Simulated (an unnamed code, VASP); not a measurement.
**One calculation of ZrH, two programs**

Contents of INCAR:

```
SYSTEM = ZrH
ALGO = Normal
EDIFF = 1E-7
ENCUT = 520
GGA = PE
ISIF = 2
ISMEAR = -1
LASPH = .TRUE.
LCHARG = .FALSE.
LREAL = .FALSE.
LWAVE = .FALSE.
NBANDS = 21
NELM = 100
PREC = Accurate
SIGMA = 0.05
```

The input KPOINTS:

```
k-points
0
G
  8 8 6
  0 0 0
```

File POSCAR:

```
ZrH
1.0
    3.1989648166      0.0000000000      0.0000000000
    0.0000000000      3.1989648166      0.0000000000
    0.0000000000      0.0000000000      4.8811269375
Zr H
2 2
Direct
    0.5000000000      0.0000000000      0.5000000000
    0.0000000000      0.5000000000      0.0000000000
    0.0000000000      0.0000000000      0.2500000000
    0.0000000000      0.0000000000      0.7500000000
```

File input.yaml:

```yaml
crystal:
  lattice:
    - [3.1989648166, 0.0, 0.0]
    - [0.0, 3.1989648166, 0.0]
    - [0.0, 0.0, 4.8811269375]
  atoms:
    - { symbol: Zr, position: [0.5, 0.0, 0.5] }
    - { symbol: Zr, position: [0.0, 0.5, 0.0] }
    - { symbol: H, position: [0.0, 0.0, 0.25] }
    - { symbol: H, position: [0.0, 0.0, 0.75] }
hamiltonian:
  xc: pbe
  pseudopotentials: { kind: paw }
kpoints:
  mp_grid: { grid: [8, 8, 6] }
scf:
  occupations: { method: fermi_dirac, width: 0.05 }
output:
  forces: true
  stress: true
  eigenvalues: true
```

Change from the starting cell: volume scaled by 0.96.

Alike in both runs: task single point; functional PBE; k mesh 8 × 8 × 6; occupations fermi-dirac, width 0.05 eV; no spin polarisation.

```csv
,VASP,unnamed code
version,VASP 6.6.1,unnamed code
potentials or method,"VASP PAW PBE potentials, release 64 (Zr_sv, H)",unnamed-code PAW
plane-wave cutoff (eV),520,420
valence electrons in the cell,26,26
```

The unnamed code gave:

| Property | Result |
| --- | --- |
| gap on the k mesh at the Fermi level (eV) | none |
| pressure (GPa) | 6.2 |
| largest component of the traceless stress (GPa) | 1.41 |

What did VASP give for the same quantities?

gap on the k mesh at the Fermi level (eV): none; pressure (GPa): 6.2; largest component of the traceless stress (GPa): 1.40.

A gap of «none» marks a metal or a gap that the smearing closes. With one functional, cell and mesh, what is left measures potentials, basis and numerics.

Time and hardware:

|  | VASP | unnamed code |
| --- | --- | --- |
| wall time | not given | 1.1 s |
| run on | 1 core | 2 threads |
| processor | Intel Xeon Platinum 8488C (Sapphire Rapids) | Intel Xeon Platinum 8375C (Ice Lake) |
| launch command | `mpirun -np 1 vasp_std > vasp.out` | `dft run input.yaml --threads 2 --pin off --max-ram 5120MiB --backend cpu --events-out ev --progress --plain --runs-dir out` |

Each run was timed once on a host shared with other jobs, which can slow it. A run may also have computed things that aren't shown. The unnamed code was a development build.
